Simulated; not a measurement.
**How much do the gradients of Te2W depend on the method?**

Cell: an entry of the Crystallography Open Database (COD), ions relaxed with PBE at fixed cell.

Space group Pmn2_1 (No. 31); a = 3.4960, b = 6.2820, c = 14.0700 Å.

```
site  Wyckoff  site symmetry       x       y       z
 Te1       2a            m..  0.5000  0.7033  0.9038
 Te3       2a            m..  0.0000  0.6463  0.6565
 Te5       2a            m..  0.5000  0.1506  0.6109
 Te7       2a            m..  0.0000  0.1969  0.8583
  W9       2a            m..  0.0000  0.4539  0.0152
 W11       2a            m..  0.5000  0.0987  0.9996
```

One atom of each set is listed.

First run. Computed with an electronic-structure code: DFT, PBE, plane waves and PAW, scalar-relativistic, 420 eV cutoff, Γ-centred 12×7×3 k-points, Fermi–Dirac smearing 0.05 eV.

| site | V_zz (10²¹ V/m²) | η |
| --- | --- | --- |
| Te1 | -21.5 | 0.94 |
| Te3 | 11.06 | 0.99 |
| Te5 | -21.8 | 0.94 |
| Te7 | 11.33 | 0.83 |
| W9 | -16.39 | 0.75 |
| W11 | -16.81 | 0.76 |

Second run. The same atoms and settings, except that spin–orbit coupling is included (fully relativistic PAW files).

Q: What does the second run give?

A: 

```
site    V_zz     η  change of V_zz
 Te1   -20.8  0.79           +0.66
 Te3   10.28  0.95           -0.78
 Te5   -21.1  0.78           +0.66
 Te7   10.44  0.80           -0.89
  W9  -16.08  0.74           +0.31
 W11  -16.40  0.75           +0.41
```

The largest change of V_zz is on Te7, from 11.33 to 10.44. The whole tensor moves most on Te5, by 2.27 along its most changed direction. In per cent, |V_zz| changes by -8 to -3 on Te, -2 on W (all sites that start above 2). Where |V_zz| stays above 0.1, η moves most on Te5, from 0.94 to 0.78.

With no gap above 0.1 eV, as in a metal, the gradients can converge slowly in k.

Of two timed runs behind this (inputs of 12 atoms), the shorter needed 93 s of wall time and the longer 6 min, on 4 threads of Intel Xeon Platinum 8375C (Ice Lake). Launch command: `dft run input.yaml --threads 4 --pin off --max-ram 8192MiB --backend cpu --events-out ev --progress --plain --runs-dir out`. The hosts were shared, so the times are rough. The program was a development build.
